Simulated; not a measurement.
**MnO2: the effect of fixed moment**

Crystal: MnO2.

```
Mn O
1.0
     2.90416    0.00000    0.00000
     0.00000    3.84481    0.00000
     0.00000    0.00000    6.16426
Mn O
2 4
Direct
  0.50000 0.50000 0.34330
  0.00000 0.00000 0.65670
  0.50000 0.00000 0.83757
  0.00000 0.50000 0.16243
  0.50000 0.00000 0.42180
  0.00000 0.50000 0.57820
```

Measurements of this composition are mostly on another form, of space group No. 136.

Alike in all runs:

| Item | Value |
| --- | --- |
| Program | unnamed code |
| Task | single point |
| Functional | PBEsol |
| Potentials or basis | built-in PAW |
| Cutoff | 420 eV (not typed: the program's choice for these potentials) |
| k mesh | 8 × 6 × 4 |
| Occupations | fermi-dirac, width 0.05 eV |

Task: One run gave: energy over the lowest run 118.3 meV/atom; pressure -18.2 GPa; largest force 1.81 eV/Å. Which fixed moment did it use?
A. 2
B. 4
C. 0
D. 6
E. 12

Result: B.

```tsv
fixed moment	spin	starting moments	energy over the lowest run (meV/atom)	pressure (GPa)	largest force (eV/Å)
0	collinear spin, program default start	-	268.0	-22.7	3.26
2	collinear spin, ferromagnetic start	[1.0, 1.0, 0.0, 0.0, 0.0, 0.0] μB	185.6	-21.5	2.54
4	collinear spin, ferromagnetic start	[2.0, 2.0, 0.0, 0.0, 0.0, 0.0] μB	118.3	-18.2	1.81
6	collinear spin, ferromagnetic start	[3.0, 3.0, 0.0, 0.0, 0.0, 0.0] μB	0.0	-13.4	1.18
8	collinear spin, ferromagnetic start	[4.0, 4.0, 0.0, 0.0, 0.0, 0.0] μB	380.2	-0.3	0.84
10	collinear spin, ferromagnetic start	[5.0, 5.0, 0.0, 0.0, 0.0, 0.0] μB	956.1	16.8	1.91
12	collinear spin, ferromagnetic start	[6.0, 6.0, 0.0, 0.0, 0.0, 0.0] μB	1683.7	35.3	3.31
16	collinear spin, ferromagnetic start	[8.0, 8.0, 0.0, 0.0, 0.0, 0.0] μB	4205.0	73.5	5.66
```

Caveats: the total moment is fixed, so each spin has its own Fermi level; the PAW data sets come from PBE, with cores solved anew for the run's functional, which leaves a small shift of forces and pressure; the thresholds are loose for stress; forces of over 1 eV/Å show positions far from the minimum, so gaps and moduli don't describe the material at rest (some runs); the pressure on the cell as given is tens of GPa (some runs).

Timing: 8 timed runs behind this (PBEsol single point; inputs of 6 atoms) took 7.4 to 23 s of wall time each (median 17 s), on 2 threads of Arm Neoverse V1. Launch command: `dft run input.yaml --threads 2 --pin off --max-ram 5632MiB --backend cpu --events-out ev --progress --plain --runs-dir out`. The hosts were shared, and the program was a development build.
